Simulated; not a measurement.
PdSb: enthalpy against pressure

PdSb, P6_3/mmc, a = 4.088 Å, c = 5.571 Å. The structure is a COD entry; whether it is the stable form wasn't checked. The program: PBEsol, PAW, 420 eV, Γ-centred 12×12×8 mesh on 4 atoms, Gaussian smearing 0.10 eV; no spin polarisation. Cell and atoms are relaxed at each pressure, and no other structure is tried, so the rows at high pressure may lie past a change of phase. y is the enthalpy over the state at zero pressure; there V0 = 20.157 Å³/atom. The pressures are the targets, met within 0.02 GPa.

```tsv
P (GPa)	y (eV/atom)
-2.0	-0.2537
0.0	0.0000
2.0	0.2496
5.0	0.6171
10.0	1.2134
20.0	?
40.0	4.4983
```

**Question.** Fit y = c1 P + c2 P² + c3 P³ to the other rows, say what c1 and c2 mean, and predict the missing value.

**Answer.** Least squares on the rows shown. y = 0.12577 P − 0.00048093 P² + 3.7017×10⁻⁶ P³. Since dH/dP = V, c1 is V0: 0.12577 eV/GPa × 160.2 = 20.148 Å³ against 20.157; c2 = −V0/(2B0) gives B0 = 131 GPa, where a Birch–Murnaghan fit to the volumes of the same runs (not shown) gives 122 GPa: a cubic over this range folds the higher terms into c2. At P = 20.0 the fit asked for gives 2.3526 eV/atom. The run gave 2.3566 eV/atom, so the fit is 0.0040 eV/atom too low, 0.084 % of the span of the series, against an rms of 0.0001 eV/atom on the fitted rows. With a term in P⁴ added, a fit to the same known rows predicts 2.3579 eV/atom, so most of the miss is curvature that the known rows already hold.

Cost: 7 runs of about 8 core-minutes in all, on Arm Neoverse V1 (shared hosts).